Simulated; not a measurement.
Settings and field gradients in LaF₃

Cell: a structure deposited in the COD whose atoms were relaxed with PBE, the cell held.

Space group P6_3/mmc (No. 194); a = 4.1480, c = 7.3540 Å, γ = 120.00°.

```
site  Wyckoff  site symmetry       x       y       z
  La       2c           -6m2  0.3333  0.6667  0.2500
  F3       2b           -6m2  0.0000  0.0000  0.2500
  F5       4f            3m.  0.3333  0.6667  0.5793
```

One atom of each set is listed.

Reference run. The numbers come from a DFT calculation (PBE, plane waves and PAW, scalar-relativistic, 420 eV cutoff, Γ-centred 5×5×3 k-points, Fermi–Dirac smearing 0.02 eV).

It gives V_zz (10²¹ V/m²) F3 -2.47 (η 0.00), La -2.20 (η 0.00), among others. Each of these runs changes the input as listed (caps on SCF iterations aside):

A. kpoints.mp_grid.grid: [5, 5, 3] → [3, 3, 2]; crystal.symmetry: not typed → {detect: false}
B. scf.occupations.method: fermi_dirac → cold; scf.occupations.width: 0.02 → 0.01; scf.occupations.width: 0.01 → not typed; scf.occupations.method: cold → tetrahedron_uncorrected; hamiltonian.xc: pbe → r2scan

Q: How does each run end, and how far do the gradients move?

A: 

```tsv
run	F3 V_zz (η)	La V_zz (η)	largest change of a gradient tensor, all atoms	note
A	-2.48 (0.00)	-2.22 (0.00)	0.02	converged; mesh coarser than the reference's
B	-1.98 (0.00)	-2.19 (0.00)	0.49	converged; another functional; cutoff taken 500 eV
```

Run B moves them most, on F3 (V_zz from -2.47 to -1.98); against its own size the tensor moves most on F5 among sites above 0.3 (by 0.25, V_zz from 0.61 to 0.35).

In run A the shift comes from kpoints.mp_grid.grid: the other keys steer the path to self-consistency or leave the density as it is.

In run B the shift comes from hamiltonian.xc: the other keys steer the path to self-consistency or leave the density as it is (the gap is far wider than the smearing).

On the reference run: Without spin–orbit coupling (the program notes it for La) the gradients can shift by some per cent, and by up to a factor of two, as the program warns.

Cost: 3 timed runs behind this (inputs of 8 atoms) took 8.7 to 14 s of wall time each, on one thread of Arm Neoverse V1. Launch command: `dft run input.yaml --threads 1 --pin off --max-ram 3072MiB --backend cpu --events-out ev --progress --plain --runs-dir out`. The hosts were shared, and the program was a development build.
